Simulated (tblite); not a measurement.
TaCu3Te4: GFN2-xTB, run from Python

These are simulated results from tblite 0.8.0, not measurements. The cell began as a database structure and was relaxed with r2SCAN in plane waves (unnamed code). It may be hypothetical. All runs are without spin polarisation.

Space group P-43m (No. 215), cubic; conventional cell a = 5.962 Å, 26.48 Å³ an atom. Around Ta lie 4 Te at 2.65 Å; around Cu lie 4 Te at 2.60 Å; around Te lie 3 Cu at 2.60 Å and 1 Ta at 2.65 Å.

tblite solves periodic systems at the zone centre alone, so the script builds a cluster of 2×2×2 conventional cells (64 atoms), which folds in a coarse mesh of k points.

Input script:

```python
import json
from ase import Atoms
from ase.build import make_supercell
from ase.units import Bohr, GPa, Hartree
from tblite.interface import Calculator

atoms = Atoms(['Ta', 'Cu', 'Cu', 'Cu', 'Te', 'Te', 'Te', 'Te'],
              cell=[[5.96154587, 0.0, 0.0], [0.0, 5.96154587, 0.0], [0.0, 0.0, 5.96154587]],
              scaled_positions=[[0.0, 0.0, 0.0], [0.0, 0.5, 0.0], [0.5, 0.0, 0.0], [0.0, 0.0, 0.5], [0.256413262, 0.743586738, 0.743586738], [0.256413262, 0.256413262, 0.256413262], [0.743586738, 0.256413262, 0.743586738], [0.743586738, 0.743586738, 0.256413262]],
              pbc=True)
cluster = make_supercell(atoms, [[2, 0, 0], [0, 2, 0], [0, 0, 2]])
calc = Calculator('GFN2-xTB', cluster.numbers, cluster.positions / Bohr, lattice=cluster.cell[:] / Bohr, periodic=cluster.pbc)
calc.set('temperature', 0.02 / Hartree)
calc.set('max-iter', 150)
res = calc.singlepoint()
levels = res.get('orbital-energies') * Hartree
nv = round(res.get('orbital-occupations').sum() / 2)
cells = len(cluster) // len(atoms)
out = {'energy_per_cell': res.get('energy') * Hartree / cells, 'homo': levels[nv - 1], 'lumo': levels[nv],
       'stress': (-res.get('virial') * Hartree / cluster.get_volume() / GPa).tolist(), 'charges': res.get('charges')[:len(atoms)].tolist(), 'electrons': 2 * nv / cells}
json.dump(out, open('results.json', 'w'))
for key, value in out.items():
    print(key, value)
```

Command: `python run.py`. It took 31 s on 1 thread of Arm Neoverse N1, with other jobs on the host, peak memory 0.14 GiB.

Output:

```
------------------------------------------------------------
  cycle        total energy    energy error   density error
------------------------------------------------------------
      1     -213.3647924646  -2.1395568E+02   4.6611111E-01
      2     -202.2354859962   1.1129306E+01   4.5031220E-01
      3     -156.7113478402   4.5524138E+01   6.0441234E-01
      4     -203.7823809086  -4.7071033E+01   4.2116458E-01
      5     -205.9325507879  -2.1501699E+00   3.5250490E-01
      6     -208.1156086581  -2.1830579E+00   3.2930650E-01
      7     -199.2721480738   8.8434606E+00   5.4974080E-01
      8     -194.6872659188   4.5848822E+00   4.6722727E-01
      9     -200.6979352071  -6.0106693E+00   4.0976534E-01
     10     -199.7397339724   9.5820123E-01   4.3789666E-01
     11     -179.1617234006   2.0578011E+01   6.9615157E-01
     12     -197.7121912258  -1.8550468E+01   5.5736814E-01
     13     -175.6549895226   2.2057202E+01   7.0265167E-01
     14     -164.6324635812   1.1022526E+01   7.8983855E-01
     15     -163.0850346441   1.5474289E+00   8.0849108E-01
     16     -163.6251997941  -5.4016515E-01   7.9738754E-01
     17     -166.1229649075  -2.4977651E+00   7.7161866E-01
     18     -170.3761725352  -4.2532076E+00   7.4988682E-01
     19     -169.9367646918   4.3940784E-01   7.6028477E-01
     20     -167.8194162648   2.1173484E+00   7.8996416E-01
     21     -165.5074160794   2.3120002E+00   8.1760491E-01
     22     -160.1725920195   5.3348241E+00   8.4767155E-01
     23     -162.7930635085  -2.6204715E+00   8.3752203E-01
     24     -162.9054135860  -1.1235008E-01   8.3449030E-01
     25     -163.2050819855  -2.9966840E-01   8.3168392E-01
     26     -163.2087979848  -3.7159993E-03   8.3167064E-01
     27     -163.1647467753   4.4051210E-02   8.3167336E-01
     28     -163.1230188643   4.1727911E-02   8.3189644E-01
     29     -162.9241554669   1.9886340E-01   8.3259072E-01
     30     -162.6816339743   2.4252149E-01   8.3200088E-01
     31     -159.8233550085   2.8582790E+00   8.4962006E-01
     32     -163.3168232523  -3.4934682E+00   8.2501652E-01
     33     -167.8616123496  -4.5447891E+00   8.1103715E-01
     34     -169.0350555472  -1.1734432E+00   8.0272223E-01
     35     -171.2950281058  -2.2599726E+00   7.9068373E-01
     36     -173.0845541922  -1.7895261E+00   7.7621298E-01
     37     -172.8074593655   2.7709483E-01   7.7213586E-01
     38     -173.8377959210  -1.0303366E+00   7.6185250E-01
     39     -175.9799361938  -2.1421403E+00   7.4939507E-01
     40     -177.0374045331  -1.0574683E+00   7.4460915E-01
     41     -177.3314347405  -2.9403021E-01   7.4305696E-01
     42     -177.3625165386  -3.1081798E-02   7.4373213E-01
     43     -177.3690195146  -6.5029760E-03   7.4389149E-01
     44     -177.3924802136  -2.3460699E-02   7.4316571E-01
     45     -178.7441642289  -1.3516840E+00   7.3416140E-01
     46     -178.7042954111   3.9868818E-02   7.3441555E-01
     47     -179.4746376281  -7.7034222E-01   7.2780128E-01
     48     -179.1255200463   3.4911758E-01   7.2739162E-01
     49     -186.2540149882  -7.1284949E+00   6.6763400E-01
     50     -186.1937758450   6.0239143E-02   6.6800559E-01
[... 5 lines left out ...]
     56     -184.5544609268   9.8825266E-02   6.7788175E-01
     57     -184.3969082579   1.5755267E-01   6.7842667E-01
     58     -183.1149166407   1.2819916E+00   6.8454060E-01
     59     -183.3462978741  -2.3138123E-01   6.8100609E-01
     60     -185.9207208640  -2.5744230E+00   6.7309356E-01
     61     -186.0588936118  -1.3817275E-01   6.7316498E-01
     62     -185.9823222729   7.6571339E-02   6.7588732E-01
     63     -185.6412272390   3.4109503E-01   6.6710037E-01
     64     -186.1682468621  -5.2701962E-01   6.6389169E-01
     65     -188.3038623026  -2.1356154E+00   6.5094867E-01
     66     -189.3288114615  -1.0249492E+00   6.4750784E-01
     67     -189.9878402328  -6.5902877E-01   6.4884616E-01
     68     -189.8442952215   1.4354501E-01   6.5039801E-01
     69     -189.8869942886  -4.2699067E-02   6.4678768E-01
     70     -189.8110531828   7.5941106E-02   6.4817777E-01
     71     -190.3105953883  -4.9954221E-01   6.4192795E-01
     72     -190.4417716557  -1.3117627E-01   6.4079688E-01
     73     -189.5804039821   8.6136767E-01   6.5457476E-01
     74     -189.7030591489  -1.2265517E-01   6.5261758E-01
     75     -189.2632010635   4.3985809E-01   6.5204454E-01
     76     -188.7036282722   5.5957279E-01   6.6283808E-01
     77     -188.7550492934  -5.1421021E-02   6.6136666E-01
     78     -189.0182585574  -2.6320926E-01   6.5778291E-01
     79     -188.8594810811   1.5877748E-01   6.5967778E-01
     80     -189.1494369425  -2.8995586E-01   6.5790119E-01
     81     -189.5679237160  -4.1848677E-01   6.5223500E-01
     82     -190.2204110998  -6.5248738E-01   6.4864340E-01
     83     -191.6626775280  -1.4422664E+00   6.5025512E-01
     84     -191.5793824237   8.3295104E-02   6.5130782E-01
     85     -190.5680831097   1.0112993E+00   6.5776663E-01
     86     -190.4516419599   1.1644115E-01   6.5848583E-01
     87     -190.6184199446  -1.6677798E-01   6.5804705E-01
     88     -190.3898043837   2.2861556E-01   6.6064512E-01
     89     -190.7026391039  -3.1283472E-01   6.6005791E-01
     90     -188.7229670603   1.9796720E+00   6.8239019E-01
     91     -192.1811226749  -3.4581556E+00   6.4428421E-01
     92     -190.7727034392   1.4084192E+00   6.5577903E-01
     93     -190.9912515726  -2.1854813E-01   6.5590255E-01
     94     -191.1560089587  -1.6475739E-01   6.5168496E-01
     95     -192.0250536189  -8.6904466E-01   6.3801927E-01
     96     -192.6988596437  -6.7380602E-01   6.2841143E-01
     97     -192.5688461569   1.3001349E-01   6.2948714E-01
     98     -192.3022301500   2.6661601E-01   6.2602358E-01
     99     -192.4255974613  -1.2336731E-01   6.2542704E-01
    100     -193.0561738669  -6.3057641E-01   6.2311548E-01
    101     -194.2223722188  -1.1661984E+00   6.1097502E-01
    102     -195.5521426794  -1.3297705E+00   5.9944074E-01
    103     -195.5209508293   3.1191850E-02   5.9834940E-01
    104     -194.5734759887   9.4747484E-01   6.0796002E-01
    105     -194.1027610773   4.7071491E-01   6.1260127E-01
    106     -194.3308070446  -2.2804597E-01   6.0823852E-01
    107     -194.3122592372   1.8547807E-02   6.0919210E-01
    108     -195.6107575033  -1.2984983E+00   6.0186828E-01
    109     -194.4471689364   1.1635886E+00   6.2081672E-01
    110     -194.7875816573  -3.4041272E-01   6.1808013E-01
    111     -196.6085080899  -1.8209264E+00   5.9102955E-01
    112     -197.0076749017  -3.9916681E-01   5.8976081E-01
    113     -199.4886935091  -2.4810186E+00   5.7047182E-01
    114     -200.1532714066  -6.6457790E-01   5.6980571E-01
    115     -199.8992927175   2.5397869E-01   5.4384433E-01
    116     -203.0270713075  -3.1277786E+00   5.0920521E-01
    117     -203.0475408275  -2.0469520E-02   5.0888341E-01
    118     -202.6305827180   4.1695811E-01   5.1979292E-01
    119     -202.5682543761   6.2328342E-02   5.0147134E-01
    120     -203.5073283982  -9.3907402E-01   4.8530001E-01
    121     -202.8293915316   6.7793687E-01   4.9597854E-01
    122     -202.7662305014   6.3161030E-02   4.9734383E-01
    123     -202.7620315309   4.1989705E-03   4.9734609E-01
    124     -203.6628539176  -9.0082239E-01   4.8183848E-01
    125     -203.8683998878  -2.0554597E-01   4.7931432E-01
    126     -203.3384351278   5.2996476E-01   4.8356774E-01
    127     -203.3380447392   3.9038854E-04   4.8263659E-01
    128     -202.8935133246   4.4453141E-01   4.8989952E-01
    129     -203.2819137919  -3.8840047E-01   4.8387514E-01
    130     -203.6630657043  -3.8115191E-01   4.7671273E-01
    131     -203.0334257918   6.2963991E-01   4.7789753E-01
    132     -204.4866442636  -1.4532185E+00   4.4837450E-01
    133     -205.5173156839  -1.0306714E+00   4.3025959E-01
    134     -205.1455366128   3.7177907E-01   4.3827945E-01
    135     -205.5683403940  -4.2280378E-01   4.2965943E-01
    136     -206.1352173614  -5.6687697E-01   4.1952005E-01
    137     -206.5558533711  -4.2063601E-01   4.1265705E-01
    138     -206.2421360352   3.1371734E-01   4.1652059E-01
    139     -205.2026589594   1.0394771E+00   4.3671530E-01
    140     -205.8660387529  -6.6337979E-01   4.2711154E-01
    141     -205.9843000485  -1.1826130E-01   4.2522376E-01
    142     -205.5563016785   4.2799837E-01   4.3407580E-01
    143     -205.2364037745   3.1989790E-01   4.4108146E-01
    144     -204.4229638716   8.1343990E-01   4.5433912E-01
    145     -202.7651185521   1.6578453E+00   4.8688012E-01
    146     -202.7620325605   3.0859917E-03   4.8753209E-01
    147     -202.9526105847  -1.9057802E-01   5.0019249E-01
    148     -203.1518406341  -1.9923005E-01   5.0105163E-01
    149     -203.7617205425  -6.0987991E-01   4.8826333E-01
    150     -203.3676437704   3.9407677E-01   4.8394302E-01
------------------------------------------------------------

 total:                                  30.245 sec
tblite.exceptions.TBLiteRuntimeError: SCF not converged in 150 cycles
```

The self-consistent cycle didn't converge within its limit, so this run gives no property of the crystal.

xTB was fitted mostly to molecules, and a small cluster samples few k points, so gaps, pressures and kinks along a curve can be far from a solid's.

Spin-orbit coupling is left out, which matters wherever the heavy atoms make up the band edges.
